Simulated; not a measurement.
A relaxation of cell and atoms of a 12-atom cell of ZrO₂ started from a crystallographic database with a PAW code, at the level r2SCAN. It starts from the PBE minimum.

```yaml
crystal:
  lattice:
    - [5.3238180129, 0.0, 0.0]
    - [0.0, 5.0979133352, 0.0]
    - [0.0, 0.0, 5.1278216673]
  atoms:
    - { symbol: Zr, position: [0.9693703796, 0.7342323672, 0.7501274988] }
    - { symbol: Zr, position: [0.0306296204, 0.2657676328, 0.2501274988] }
    - { symbol: Zr, position: [0.4693703796, 0.2657676328, 0.7501274988] }
    - { symbol: Zr, position: [0.5306296204, 0.7342323672, 0.2501274988] }
    - { symbol: O, position: [0.635482012, 0.9349067538, 0.8953207871] }
    - { symbol: O, position: [0.364517988, 0.0650932462, 0.3953207871] }
    - { symbol: O, position: [0.135482012, 0.0650932462, 0.8953207871] }
    - { symbol: O, position: [0.864517988, 0.9349067538, 0.3953207871] }
    - { symbol: O, position: [0.7739596196, 0.46536116, -0.0014482859] }
    - { symbol: O, position: [0.2260403804, 0.53463884, 0.4985517141] }
    - { symbol: O, position: [0.2739596196, 0.53463884, -0.0014482859] }
    - { symbol: O, position: [0.7260403804, 0.46536116, 0.4985517141] }
kpoints:
  mp_grid: { grid: [4, 4, 4] }
hamiltonian:
  xc: r2scan
scf:
  occupations: { method: fermi_dirac, width: 0.02 }
relax:
  f_tol: 0.005
  cell: {}
output:
  write_density: true
  write_potential: true
  elf: true
  volumetric_format: npy
```

The trajectory has 7 recorded frames, each with fractional positions and then forces in eV/Å along x, y and z. The last, and any step after a large change of cell, is solved on a basis re-selected at its cell; pressure is positive in compression.

Step 1: energy 0.0 meV/atom from step 1, largest force component 0.035 eV/Å, pressure -3.73 GPa; a = 5.324 Å, b = 5.098 Å, c = 5.128 Å, α = 90.00°, β = 90.00°, γ = 90.00°
```
Zr 0.9694 0.7342 0.7501     0.004   0.002  -0.035
Zr 0.0306 0.2658 0.2501    -0.004  -0.002  -0.035
Zr 0.4694 0.2658 0.7501     0.004  -0.002  -0.035
Zr 0.5306 0.7342 0.2501    -0.004   0.002  -0.035
O  0.6355 0.9349 0.8953     0.010   0.001   0.005
O  0.3645 0.0651 0.3953    -0.010  -0.001   0.005
O  0.1355 0.0651 0.8953     0.010  -0.001   0.005
O  0.8645 0.9349 0.3953    -0.010   0.001   0.005
O  0.7740 0.4654 0.9986     0.007   0.027   0.030
O  0.2260 0.5346 0.4986    -0.007  -0.027   0.030
O  0.2740 0.5346 0.9986     0.007  -0.027   0.030
O  0.7260 0.4654 0.4986    -0.007   0.027   0.030
```

Step 2: energy -2.2 meV/atom from step 1, largest force component 0.040 eV/Å, pressure +1.16 GPa; a = 5.284 Å, b = 5.067 Å, c = 5.091 Å, α = 90.00°, β = 90.00°, γ = 90.00°
```
Zr 0.9698 0.7340 0.7501     0.014  -0.001   0.008
Zr 0.0302 0.2660 0.2501    -0.014   0.001   0.008
Zr 0.4698 0.2660 0.7501     0.014   0.001   0.008
Zr 0.5302 0.7340 0.2501    -0.014  -0.001   0.008
O  0.6358 0.9344 0.8951    -0.003  -0.015  -0.007
O  0.3642 0.0656 0.3951     0.003   0.015  -0.007
O  0.1358 0.0656 0.8951    -0.003   0.015  -0.007
O  0.8642 0.9344 0.3951     0.003  -0.015  -0.007
O  0.7731 0.4654 0.9988    -0.038  -0.040  -0.001
O  0.2269 0.5346 0.4988     0.038   0.040  -0.001
O  0.2731 0.5346 0.9988    -0.038   0.040  -0.001
O  0.7269 0.4654 0.4988     0.038  -0.040  -0.001
```

Step 3: energy -2.4 meV/atom from step 1, largest force component 0.028 eV/Å, pressure +0.02 GPa; a = 5.290 Å, b = 5.074 Å, c = 5.101 Å, α = 90.00°, β = 90.00°, γ = 90.00°
```
Zr 0.9697 0.7340 0.7501     0.011  -0.002   0.004
Zr 0.0303 0.2660 0.2501    -0.011   0.002   0.004
Zr 0.4697 0.2660 0.7501     0.011   0.002   0.004
Zr 0.5303 0.7340 0.2501    -0.011  -0.002   0.004
O  0.6354 0.9342 0.8950     0.007  -0.011  -0.008
O  0.3646 0.0658 0.3950    -0.007   0.011  -0.008
O  0.1354 0.0658 0.8950     0.007   0.011  -0.008
O  0.8646 0.9342 0.3950    -0.007  -0.011  -0.008
O  0.7730 0.4651 0.9988    -0.028  -0.014   0.004
O  0.2270 0.5349 0.4988     0.028   0.014   0.004
O  0.2730 0.5349 0.9988    -0.028   0.014   0.004
O  0.7270 0.4651 0.4988     0.028  -0.014   0.004
```

Step 4: energy -2.5 meV/atom from step 1, largest force component 0.018 eV/Å, pressure -0.02 GPa; a = 5.284 Å, b = 5.074 Å, c = 5.098 Å, α = 90.00°, β = 90.00°, γ = 90.00°
```
Zr 0.9695 0.7334 0.7513    -0.006   0.013  -0.002
Zr 0.0305 0.2666 0.2513     0.006  -0.013  -0.002
Zr 0.4695 0.2666 0.7513    -0.006  -0.013  -0.002
Zr 0.5305 0.7334 0.2513     0.006   0.013  -0.002
O  0.6343 0.9322 0.8928    -0.006  -0.003  -0.001
O  0.3657 0.0678 0.3928     0.006   0.003  -0.001
O  0.1343 0.0678 0.8928    -0.006   0.003  -0.001
O  0.8657 0.9322 0.3928     0.006  -0.003  -0.001
O  0.7698 0.4636 0.9999     0.018  -0.005   0.003
O  0.2302 0.5364 0.4999    -0.018   0.005   0.003
O  0.2698 0.5364 0.9999     0.018   0.005   0.003
O  0.7302 0.4636 0.4999    -0.018  -0.005   0.003
```

Step 5: energy -2.5 meV/atom from step 1, largest force component 0.024 eV/Å, pressure 0.00 GPa; a = 5.287 Å, b = 5.073 Å, c = 5.098 Å, α = 90.00°, β = 90.00°, γ = 90.00°
```
Zr 0.9693 0.7336 0.7513     0.007  -0.024  -0.002
Zr 0.0307 0.2664 0.2513    -0.007   0.024  -0.002
Zr 0.4693 0.2664 0.7513     0.007   0.024  -0.002
Zr 0.5307 0.7336 0.2513    -0.007  -0.024  -0.002
O  0.6340 0.9320 0.8925    -0.002   0.002   0.005
O  0.3660 0.0680 0.3925     0.002  -0.002   0.005
O  0.1340 0.0680 0.8925    -0.002  -0.002   0.005
O  0.8660 0.9320 0.3925     0.002   0.002   0.005
O  0.7706 0.4636 0.0002    -0.002  -0.001  -0.003
O  0.2294 0.5364 0.5002     0.002   0.001  -0.003
O  0.2706 0.5364 0.0002    -0.002   0.001  -0.003
O  0.7294 0.4636 0.5002     0.002  -0.001  -0.003
```

Step 6: energy -2.5 meV/atom from step 1, largest force component 0.002 eV/Å, pressure 0.00 GPa; a = 5.287 Å, b = 5.073 Å, c = 5.098 Å, α = 90.00°, β = 90.00°, γ = 90.00°
```
Zr 0.9694 0.7335 0.7512    -0.001   0.002   0.001
Zr 0.0306 0.2665 0.2512     0.001  -0.002   0.001
Zr 0.4694 0.2665 0.7512    -0.001  -0.002   0.001
Zr 0.5306 0.7335 0.2512     0.001   0.002   0.001
O  0.6341 0.9322 0.8928     0.000   0.001   0.000
O  0.3659 0.0678 0.3928     0.000  -0.001   0.000
O  0.1341 0.0678 0.8928     0.000  -0.001   0.000
O  0.8659 0.9322 0.3928     0.000   0.001   0.000
O  0.7706 0.4636 0.0000    -0.001   0.000   0.000
O  0.2294 0.5364 0.5000     0.001   0.000   0.000
O  0.2706 0.5364 0.0000    -0.001   0.000   0.000
O  0.7294 0.4636 0.5000     0.001   0.000   0.000
```

Step 7: energy -2.3 meV/atom from step 1, largest force component 0.002 eV/Å, pressure +0.01 GPa; a = 5.287 Å, b = 5.073 Å, c = 5.098 Å, α = 90.00°, β = 90.00°, γ = 90.00°
```
Zr 0.9694 0.7335 0.7512    -0.001   0.002   0.001
Zr 0.0306 0.2665 0.2512     0.001  -0.002   0.001
Zr 0.4694 0.2665 0.7512    -0.001  -0.002   0.001
Zr 0.5306 0.7335 0.2512     0.001   0.002   0.001
O  0.6341 0.9322 0.8928     0.000   0.001   0.000
O  0.3659 0.0678 0.3928     0.000  -0.001   0.000
O  0.1341 0.0678 0.8928     0.000  -0.001   0.000
O  0.8659 0.9322 0.3928     0.000   0.001   0.000
O  0.7706 0.4636 0.0000    -0.001   0.000   0.000
O  0.2294 0.5364 0.5000     0.001   0.000   0.000
O  0.2706 0.5364 0.0000    -0.001   0.000   0.000
O  0.7294 0.4636 0.5000     0.001   0.000   0.000
```

The walk took 6 steps and changed the volume by -1.8 %. The last SCF, on a fresh basis, lies 2.3 meV an atom below the first. At the end: the symmetry is Pca2_1 (No. 29, orthorhombic); conventional cell a = 5.287 Å, b = 5.073 Å, c = 5.098 Å, 11.39 Å³ an atom. Zr has 7 O at 2.04–2.27 Å; O has 3 Zr at 2.04–2.16 Å; O has 4 Zr at 2.13–2.27 Å.

Run as `dft run input.yaml --threads 4 --pin off --max-ram 7372MiB --backend cpu --events-out ev --progress --plain --runs-dir out`.

Task: What wall time did it need on 4 threads of Arm Neoverse V1, with other jobs on the host, load about 0.6 per core, and how much host memory at the peak?

Result: About 90 s, with a peak of 0.83 GiB.

The values are computed, spin-unpolarised, and not measurements.
